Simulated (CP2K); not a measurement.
# BaC2 under changes of volume

One of the cells (23.530 Å³/atom); the others are scaled copies at fixed shape and fractional positions:

```
CELL_PARAMETERS angstrom
4.78754 0.00000 0.00000
0.73076 4.73144 0.00000
-2.75915 -2.36572 3.11625
ATOMIC_POSITIONS crystal
Ba 0.00000 0.00000 0.00000
C 0.41299 0.41299 0.00000
C 0.58701 0.58701 0.00000
```

The cell comes from a database or a generator and needn't be the stable form of this composition.

* Program: CP2K 2026.2
* Functional: PBE
* Potentials or basis: POTENTIAL_UZH Ba GTH-PBE-q10, C GTH-PBE-q4; TZVP-MOLOPT-PBE-GTH basis
* Density cutoff: 6123 eV
* k mesh: 9 × 9 × 9
* Occupations: fermi-dirac, width 0.05 eV
* Spin: no spin polarisation

```csv
volume (Å³/atom),energy over the lowest point (meV/atom),pressure (GPa),gap on the mesh (eV),largest force (eV/Å)
22.118,18.77,4.5,1.52,1.869
22.589,8.03,2.8,1.58,1.228
23.059,1.93,1.3,1.63,0.626
23.530,0.00,0.0,1.67,0.060
24.000,?,?,?,?
24.471,7.13,-2.3,1.75,0.974
24.942,15.51,-3.3,1.79,1.446
```

Q: What does the run at 24.000 Å³/atom give?

A: Energy over the lowest point 1.86 meV/atom; pressure -1.2 GPa; gap on the mesh 1.71 eV; largest force 0.473 eV/Å.

Worked out: A Birch-Murnaghan fit of order 3 (a polynomial in V^(-2/3)) to the other rows has its minimum at 23.53 Å³/atom with B0 = V·E''(V) = 64 GPa and B' = 4.0 at fixed shape and positions, which overstates the stiffness. It gives 1.85 meV/atom at 24.000 Å³/atom, against the run's 1.86, and -dE/dV = -1.2 GPa, against -1.2. A parabola through the other rows of the gap, of slope 2.04 eV per unit of ln V there, gives 1.71 eV, against the run's 1.71.

Energies are extrapolated to zero smearing.

Caveats: spin-orbit coupling is left out, which moves the levels of the heavy elements; an odd mesh through Γ misses points on the zone boundary, where band edges often lie; the basis of atomic orbitals isn't converged, which shifts pressures, moduli and gaps; forces of over 1 eV/Å show positions far from the minimum, so gaps and moduli don't describe the material at rest (some runs).

Run times: 7 timed runs behind this (PBE single point; inputs of 3 atoms) took 98 s to 2.4 min of wall time each (median 1.7 min), on one thread of Intel Xeon Platinum 8375C (Ice Lake). Launch command: `OMP_NUM_THREADS=1 cp2k.psmp -i bac2_eos.inp -o bac2_eos.out`. The hosts were shared, so the times are rough.
